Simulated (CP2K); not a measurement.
NbRu under changes of volume

One of the cells (16.139 Å³/atom); the others are scaled copies at fixed shape and fractional positions:

```xyz
2
Lattice="3.1840 0.0000 0.0000 0.0000 3.1840 0.0000 0.0000 0.0000 3.1840" Properties=species:S:1:pos:R:3 pbc="T T T"
Ru    1.5920    1.5920    1.5920
Nb    0.0000    0.0000    0.0000
```

| Item | Value |
| --- | --- |
| Program | CP2K 2026.2 |
| Functional | r2SCAN |
| Potentials or basis | POTENTIAL_UZH Ru GTH-SCAN-q16, Nb GTH-SCAN-q13; TZVP-MOLOPT-SCAN-GTH basis |
| Density cutoff | 9184 eV |
| k mesh | 8 × 8 × 8 |
| Occupations | fermi-dirac, width 0.05 eV |
| Spin | no spin polarisation |

| volume (Å³/atom) | energy over the lowest point (meV/atom) | pressure (GPa) |
| --- | --- | --- |
| 15.171 | 53.34 | 18.1 |
| 15.494 | 23.59 | 11.6 |
| 15.817 | 6.22 | 5.8 |
| 16.139 | 0.00 | 0.6 |
| 16.462 | ? | ? |
| 16.785 | 16.65 | -8.4 |
| 17.108 | 37.64 | -12.2 |

**Question.** What does the run at 16.462 Å³/atom give?

**Answer.** Energy over the lowest point 3.81 meV/atom; pressure -4.1 GPa.

Worked out: A Birch-Murnaghan fit of order 3 (a polynomial in V^(-2/3)) to the other rows has its minimum at 16.17 Å³/atom with B0 = V·E''(V) = 247 GPa and B' = 4.2. It gives 3.80 meV/atom at 16.462 Å³/atom, against the run's 3.81, and -dE/dV = -4.2 GPa, against -4.1.

Energies are extrapolated to zero smearing.

Caveats: the basis of atomic orbitals isn't converged, which shifts pressures, moduli and gaps.

Run times: 7 timed runs behind this (r2SCAN single point; inputs of 2 atoms) took 1.9 to 3.2 min of wall time each (median 2.3 min), on one thread of Arm Neoverse V2. Launch command: `OMP_NUM_THREADS=1 cp2k.psmp -i nbru_eos.inp -o nbru_eos.out`. The hosts were shared, so the times are rough.
